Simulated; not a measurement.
YSi:

```xyz
4
Lattice="2.1433 -5.2838 0.0000 2.1433 5.2838 0.0000 0.0000 0.0000 3.8337" Properties=species:S:1:pos:R:3 pbc="T T T"
Y     2.1433   -3.7977    0.9584
Y     2.1433    3.7977    2.8752
Si    2.1433   -0.7981    0.9584
Si    2.1433    0.7981    2.8752
```

The cell is a database's computed one.

| Item | Value |
| --- | --- |
| Program | unnamed code |
| Task | relaxation of cell and atoms |
| Functional | LDA |
| Potentials or basis | built-in PAW |
| Cutoff | 420 eV (not typed: the program's choice for these potentials) |
| k mesh | 7 × 7 × 7 |
| Occupations | fermi-dirac, width 0.05 eV |
| Spin | no spin polarisation |

At the start: volume 21.71 Å³/atom.

Task: Where does the relaxation end?

Result: It ends after 6 steps and the volume is 20.59 Å³/atom (-5.2 %); space group Cmcm (No. 63, to 0.05 Å).

The path:
```csv
step,energy change (eV),largest force (eV/Å),volume (Å³)
1,0.0000,0.0985,86.83
2,-0.0712,0.0400,82.83
3,-0.0722,0.0127,82.33
4,-0.0723,0.0097,82.35
5,-0.0723,0.0020,82.36
6,-0.0719,0.0020,82.36
```

Final structure:
```xyz
4
Lattice="2.0992 -5.1861 0.0000 2.0992 5.1861 0.0000 0.0000 0.0000 3.7824" Properties=species:S:1:pos:R:3 pbc="T T T"
Y     2.0992   -3.7313    0.9456
Y     2.0992    3.7313    2.8368
Si    2.0992   -0.7901    0.9456
Si    2.0992    0.7901    2.8368
```

Caveat: the plane-wave basis is chosen anew once the cell has moved, so the energies of steps on either side of that aren't comparable; the PAW data sets come from PBE, with cores solved anew for the run's functional, which leaves a small shift of forces and pressure.

The LDA cell relaxation behind this (4 atoms in its input) needed 5.2 s (wall time) on 2 threads of AMD EPYC 9R45 (Zen 5), with a peak memory of 0.52 GiB. Launch command: `dft run input.yaml --threads 2 --pin off --max-ram 5632MiB --backend cpu --events-out ev --progress --plain --runs-dir out`. The host was shared, so the time is rough. The program was a development build.
